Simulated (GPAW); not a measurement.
# Te2Pt (Moncheite) (P-3m1) in GPAW: notebook, part 2 of 2

GPAW 26.7.0. Earlier steps stand in the parts before.

## Step 3: Phonons, PBEsol

This run uses another cell than the first one, of 21.25 Å³/atom, 0.815 times its volume.

run.py

```python
import json
import numpy as np
from ase import Atoms
from ase.constraints import FixSymmetry
from ase.io import read, write
from ase.optimize import BFGS
from phonopy import Phonopy
from phonopy.structure.atoms import PhonopyAtoms
from gpaw import GPAW, PW, setup_paths

setup_paths.insert(0, '.')

atoms = read('Te2Pt.xyz')

calc = GPAW(mode=PW(510),
            xc='PBEsol',
            kpts={'size': (7, 7, 5), 'gamma': True},
            occupations={'name': 'fermi-dirac', 'width': 0.05},
            nbands=26,
            convergence={'density': 1e-06, 'eigenstates': 1e-09},
            maxiter=150,
            txt='gpaw.txt')
atoms.calc = calc
atoms.set_constraint(FixSymmetry(atoms))
BFGS(atoms, trajectory='relax.traj', logfile='-').run(fmax=0.005, steps=40)
atoms.set_constraint()
energy = atoms.get_potential_energy()
forces = atoms.get_forces()
stress = atoms.get_stress()
calc.write('gs.gpw')
write('result.traj', atoms)
print('Cell:', atoms.cell.cellpar().round(4))
print(atoms.get_scaled_positions().round(5))

def force_constants(scale):
    unit = PhonopyAtoms(symbols=atoms.get_chemical_symbols(), cell=atoms.cell[:] * scale**(1 / 3),
                        scaled_positions=atoms.get_scaled_positions())
    ph = Phonopy(unit, supercell_matrix=np.diag([1, 1, 1]), primitive_matrix=np.eye(3), symprec=1e-4)
    ph.generate_displacements(distance=0.03)
    forces = []
    for i, sc in enumerate(ph.supercells_with_displacements):
        a = Atoms(sc.symbols, cell=sc.cell, scaled_positions=sc.scaled_positions, pbc=True)
        c = GPAW(mode=PW(510),
                 xc='PBEsol',
                 kpts={'size': (7, 7, 5), 'gamma': True},
                 occupations={'name': 'fermi-dirac', 'width': 0.05},
                 nbands=26,
                 convergence={'density': 1e-06, 'eigenstates': 1e-09},
                 maxiter=150,
                 txt=f'disp-{scale:.3f}-{i:02d}.txt')
        a.calc = c
        f = a.get_forces()
        forces.append(f - f.mean(axis=0))
        print(f'displacement {i}: drift', f.mean(axis=0).round(5), flush=True)
    ph.forces = forces
    ph.produce_force_constants()
    ph.symmetrize_force_constants()
    return ph

qpoints = [[0.0, 0.0, 0.0]]
results = {}
for scale in [1.0]:
    ph = force_constants(scale)
    ph.run_qpoints(qpoints)
    nu = ph.qpoints.frequencies * 33.35641  # THz to cm^-1
    results[f'{scale:.3f}'] = nu.tolist()
    for qp, f in zip(qpoints, nu):
        print(scale, np.round(qp, 4), f.round(2))
json.dump(results, open('phonons.json', 'w'))
```

Te2Pt.xyz

```xyz
3
Lattice="3.8427187254 0.0000000000 0.0000000000 -1.9213593627 3.3278920358 0.0000000000 0.0000000000 0.0000000000 4.9840349353" Properties=species:S:1:pos:R:3 pbc="T T T"
Pt     0.0000000000      0.0000000000      0.0000000000
Te     1.9213593629      1.1092973452      3.7380262015
Te    -0.0000000002      2.2185946906      1.2460087338
```

Potentials or basis: PAW data sets generated in the run's folder for this functional, pw.

On the command line:

```
$ gpaw-setup -f PBEsol Pt Te
$ OMP_NUM_THREADS=1 python run.py
```

gpaw.txt:

```text
__  _  _
 | _ |_)|_||  |
 |__||  | ||/\| - 26.7.0

Input parameters:
  mode=PW(ecut=510.0),
  convergence={'density': 1e-06, 'eigenstates': 1e-09},
  kpts=MonkhorstPack(size=(7, 7, 5), gamma=True),
  maxiter=150,
  nbands=26,
  occupations=Occupations(name='fermi-dirac', width=0.05),
  xc=XC(name='PBEsol')

Diagonalizing LCAO Hamiltonian
Converting LCAO to pw mode

             Te

         Te

       Pt
[... 8 lines left out ...]
Unit cell  # Å
| periodic |         x |        y |        z |  lengths |     angles |
|----------|-----------|----------|----------|----------|------------|
|      yes |  3.842719 | 0.000000 | 0.000000 | 3.842719 |  90.000000 |
|      yes | -1.921359 | 3.327892 | 0.000000 | 3.842719 |  90.000000 |
|      yes |  0.000000 | 0.000000 | 4.984035 | 4.984035 | 120.000000 |

Number of symmetries: 12
Symmetry operations  # r_c * U_cc + t_c -> r_c
|    | kind |            matrix            |
|----|------|------------------------------|
|  0 |  σ   |  1, 1, 0,  0,-1, 0,  0, 0, 1 |
|  1 |  S6  |  1, 1, 0, -1, 0, 0,  0, 0,-1 |
|  2 |  E   |  1, 0, 0,  0, 1, 0,  0, 0, 1 |
|  3 |  C2  |  1, 0, 0, -1,-1, 0,  0, 0,-1 |
|  4 |  C2  |  0, 1, 0,  1, 0, 0,  0, 0,-1 |
|  5 |  C3  |  0, 1, 0, -1,-1, 0,  0, 0, 1 |
|  6 |  S6  |  0,-1, 0,  1, 1, 0,  0, 0,-1 |
|  7 |  σ   |  0,-1, 0, -1, 0, 0,  0, 0, 1 |
|  8 |  σ   | -1, 0, 0,  1, 1, 0,  0, 0, 1 |
|  9 |  i   | -1, 0, 0,  0,-1, 0,  0, 0,-1 |
| 10 |  C3  | -1,-1, 0,  1, 0, 0,  0, 0, 1 |
| 11 |  C2  | -1,-1, 0,  0, 1, 0,  0, 0,-1 |

BZ-sampling:
  Number of BZ points: 245
  Number of IBZ points: 32

  Monkhorst-Pack size: [7, 7, 5]
  Monkhorst-Pack shift: [0, 0, 0]

K-points  # in reciprocal-cell coordinates
|     |                                coordinates |     weight |
|-----|--------------------------------------------|------------|
|   0 | (  0.00000000,   0.00000000,   0.00000000) | 0.00408163 |
|   1 | (  0.00000000,   0.00000000,   0.20000000) | 0.00816327 |
|   2 | (  0.00000000,   0.00000000,   0.40000000) | 0.00816327 |
|   3 | (  0.14285714,   0.00000000,  -0.40000000) | 0.02448980 |
|   4 | (  0.14285714,   0.00000000,  -0.20000000) | 0.02448980 |
|   5 | (  0.14285714,   0.00000000,   0.00000000) | 0.02448980 |
|   6 | (  0.14285714,   0.00000000,   0.20000000) | 0.02448980 |
|   7 | (  0.14285714,   0.00000000,   0.40000000) | 0.02448980 |
|   8 | (  0.28571429,  -0.14285714,   0.00000000) | 0.02448980 |
|   9 | (  0.28571429,  -0.14285714,   0.20000000) | 0.04897959 |
| ... |                                            |            |
|  31 | (  0.42857143,   0.42857143,   0.40000000) | 0.04897959 |

Plane wave coefficients: 1678
Cutoff: 510.0 eV

Spin-components: 1 (collinear spins)
Bands:           26
Projectors:      16
Spin-degeneracy: 2
Datatype:        complex128

Parallelization:
  kpt:    1
  domain: 1
  band:   1

Density:
  Valence electrons: 28.0
  Components: 1
  Grid points: [21 21 27]
  Charge: 0.0  # |e|

Potential:
  Grid points: [21 21 27]

species:
  Pt:
    name:    Platinum
    Z:       78.0
    valence: 16
    core:    62
    charge:  0.0  # [|e|]
    compensation charges:
      type: gauss
      rc: 0.41  # [Å]
      lmax: 2
    cutoffs:
      filter: 2.26  # [Å]
      core: 2.26  # [Å]
    projectors
    | kind |    occ | energy [eV] | rcut [Å] |
    |------|--------|-------------|----------|
    |   6s |  1.000 |      -5.666 |    1.307 |
    |   5p |  6.000 |     -56.073 |    1.371 |
    |   6p |  0.000 |      -0.783 |    1.371 |
    |   5d |  9.000 |      -6.179 |    1.307 |
    |    s |        |      21.545 |    1.307 |
    |    d |        |      21.032 |    1.307 |

    Using partial waves for Pt as LCAO basis

  Te:
    name:    Tellurium
    Z:       52.0
    valence: 6
    core:    46
    charge:  0.0  # [|e|]
    compensation charges:
      type: gauss
      rc: 0.36  # [Å]
      lmax: 2
    cutoffs:
      filter: 2.09  # [Å]
      core: 3.17  # [Å]
    projectors
    | kind |    occ | energy [eV] | rcut [Å] |
    |------|--------|-------------|----------|
    |   5s |  2.000 |     -15.132 |    1.180 |
    |   5p |  4.000 |      -5.970 |    1.196 |
    |    s |        |      12.080 |    1.180 |
    |    p |        |      21.241 |    1.196 |
    |    d |        |       0.000 |    1.238 |

    Using partial waves for Te as LCAO basis

Reference energy: -869659.408158  # eV

eigensolver:
  PPCG
  Converge bands: occupied
  niter=2

density mixing:
  MSR1-Mixer
  Pratt-step length: 0.05
  Maximum mixing coefficient: 0.75
  Old densities: 10
  SVD Regularization: 0.005
  Good broyden scale: 1.0
  Trust region scale: 1.0
  Backstep threshold: 4.0
  History deletion threshold: 6.0
  Fourier metric: weight=20.0, sigma=0.015

occupation numbers:
  Fermi-Dirac:
    width: 0.0500  # eV

poisson solver:
  ecut: 4080.0  # eV

xc functional:
  name: PBEsol with 2 nearest neighbor stencil

convergence criteria:
- Maximum integral of absolute [dens]ity change: 1e-06 electrons / valence electron
- Maximum integral of absolute [eigenst]ate change: 1e-09 eV^2 / valence electron
- Maximum [total energy] change in last 3 cyles: 0.0005 eV / valence electron
maximum number of iterations: 150

SCF iterations
|iter     | |      energy | eigst |  dens |
|---------|-|-------------|-------|-------|
|iter:   1| |  -15.627385 | +0.33 |       |
|iter:   2| |  -15.460627 | -1.87 | -1.15 |
|iter:   3| |  -15.057305 | -2.09 | -1.19 |
|iter:   4| |  -15.019105 | -3.17 | -1.60 |
|iter:   5| |  -15.010618 | -3.53 | -2.00 |
|iter:   6| |  -15.010574c| -4.50 | -2.69 |
|iter:   7| |  -15.010671c| -4.94 | -3.13 |
|iter:   8| |  -15.010677c| -6.32 | -3.89 |
|iter:   9| |  -15.010677c| -7.65 | -4.47 |
|iter:  10| |  -15.010677c| -8.18 | -4.84 |
|iter:  11| |  -15.010677c| -9.27c| -5.95 |
|iter:  12| |  -15.010677c| -9.99c| -6.79c|

Converged in 12 steps
Energy contributions relative to reference atoms: (reference = -869659.408158)

Energy contributions:
  Kinetic:          52.256510
  Coulomb:         -45.683856
  Zero:             -0.576530
  External:          0.000000
  Xc:              -21.000049
  Entropy:          -0.013503
  Spinorbit:         0.000000
  ----------------------------
  Free energy:     -15.017428
  Extrapolated:    -15.010677
[... 64 lines left out ...]
SCF iterations
|iter     | |      energy | eigst |  dens |
|---------|-|-------------|-------|-------|
|iter:   1| |  -15.176802 | -2.13 |       |
|iter:   2| |  -15.176006 | -4.61 | -2.42 |
|iter:   3| |  -15.174154c| -4.68 | -2.48 |
|iter:   4| |  -15.174254c| -4.52 | -2.76 |
|iter:   5| |  -15.173898c| -4.99 | -2.95 |
|iter:   6| |  -15.173882c| -6.10 | -3.47 |
|iter:   7| |  -15.173881c| -7.76 | -4.05 |
|iter:   8| |  -15.173880c| -8.30 | -4.41 |
|iter:   9| |  -15.173880c| -9.09c| -5.40 |
|iter:  10| |  -15.173880c| -9.94c| -5.92 |
|iter:  11| |  -15.173880c|-10.60c| -6.58c|

Converged in 11 steps
Energy contributions relative to reference atoms: (reference = -869659.408158)

Energy contributions:
  Kinetic:          45.937774
  Coulomb:         -40.218552
  Zero:             -0.553143
  External:          0.000000
  Xc:              -20.332757
  Entropy:          -0.014404
  Spinorbit:         0.000000
  ----------------------------
  Free energy:     -15.181083
  Extrapolated:    -15.173880
[... 64 lines left out ...]
SCF iterations
|iter     | |      energy | eigst |  dens |
|---------|-|-------------|-------|-------|
|iter:   1| |  -15.428668 | -1.19 |       |
|iter:   2| |  -15.418942 | -3.60 | -1.91 |
|iter:   3| |  -15.400319 | -3.65 | -1.98 |
|iter:   4| |  -15.399720 | -3.68 | -2.23 |
|iter:   5| |  -15.397666c| -4.15 | -2.51 |
|iter:   6| |  -15.397428c| -5.02 | -2.89 |
|iter:   7| |  -15.397422c| -6.67 | -3.51 |
|iter:   8| |  -15.397420c| -7.28 | -3.89 |
|iter:   9| |  -15.397420c| -9.06c| -4.86 |
|iter:  10| |  -15.397420c| -9.05c| -5.35 |
|iter:  11| |  -15.397420c| -9.83c| -6.05c|

Converged in 11 steps
Energy contributions relative to reference atoms: (reference = -869659.408158)

Energy contributions:
  Kinetic:          30.634006
  Coulomb:         -26.792922
  Zero:             -0.506175
  External:          0.000000
  Xc:              -18.726540
  Entropy:          -0.011579
  Spinorbit:         0.000000
  ----------------------------
  Free energy:     -15.403210
  Extrapolated:    -15.397420
[... 64 lines left out ...]
SCF iterations
|iter     | |      energy | eigst |  dens |
|---------|-|-------------|-------|-------|
|iter:   1| |  -15.397674c| -4.27 |       |
|iter:   2| |  -15.397666c| -6.61 | -3.41 |
|iter:   3| |  -15.397656c| -6.66 | -3.49 |
|iter:   4| |  -15.397652c| -7.11 | -3.77 |
|iter:   5| |  -15.397654c| -7.58 | -4.05 |
|iter:   6| |  -15.397654c| -8.15 | -4.42 |
|iter:   7| |  -15.397654c| -9.86c| -5.08 |
|iter:   8| |  -15.397654c| -9.05c| -5.47 |
|iter:   9| |  -15.397654c|-10.44c| -6.43c|

Converged in 9 steps
Energy contributions relative to reference atoms: (reference = -869659.408158)

Energy contributions:
  Kinetic:          30.299667
  Coulomb:         -26.494081
  Zero:             -0.505497
  External:          0.000000
  Xc:              -18.691989
  Entropy:          -0.011509
  Spinorbit:         0.000000
  ----------------------------
  Free energy:     -15.403409
  Extrapolated:    -15.397654
[... 28 lines left out ...]
No gap
No difference between direct/indirect transitions

Forces  # eV/Ang
|        x |        y |        z |
|----------|----------|----------|
| -0.00000 | -0.00000 |  0.00000 |  # Pt   0
|  0.00000 |  0.00000 | -0.00455 |  # Te   1
| -0.00000 | -0.00000 |  0.00455 |  # Te   2

Stress tensor  # eV/Ang^3
|         x |         y |         z |
|-----------|-----------|-----------|
| -0.098297 |  0.000000 |  0.000000 |
|  0.000000 | -0.098297 |  0.000000 |
|  0.000000 |  0.000000 | -0.058764 |

# Writing to gs.gpw (mode='')
```

Results:

```yaml
Free_energy: -15.4034 eV
Pressure_after_relaxing: 13.6 GPa
Largest_force_after_relaxing: 0.005 eV/Å
Band_gap_on_the_k_mesh: none (metal or under the smearing width)
Highest_phonon_frequency_at_Γ: 195 cm⁻¹
```

Forces in eV/Å, atoms in the order of the input:
```
Pt   0.000  0.000  0.000
Te   0.000  0.000 -0.005
Te   0.000  0.000  0.005
```

Final structure:
```yaml
crystal:
  lattice:
    - [3.84272, 0.00000, 0.00000]
    - [-1.92136, 3.32789, 0.00000]
    - [0.00000, 0.00000, 4.98403]
  atoms:
    - { symbol: Pt, position: [0.00000, 0.00000, 0.00000] }
    - { symbol: Te, position: [0.66667, 0.33333, 0.71896] }
    - { symbol: Te, position: [0.33333, 0.66667, 0.28104] }
```

Levels at points of the mesh, in eV from the Fermi level:
```
           k point  band 12  band 13  band 14  band 15  band 16  band 17
(0.00, 0.00, 0.00)    -0.29    -0.29     0.67     0.67     1.74     2.78
```

Phonon frequencies in cm⁻¹ (negative: imaginary):
```tsv
q point	frequencies
(0.000, 0.000, 0.000)	0 0 0 128 128 179 181 195 195
```

Caveat: the cell is more than 3 GPa from zero pressure, which shifts response properties; the cutoff is short for stress and forces, so pressures can be off by a GPa or more.
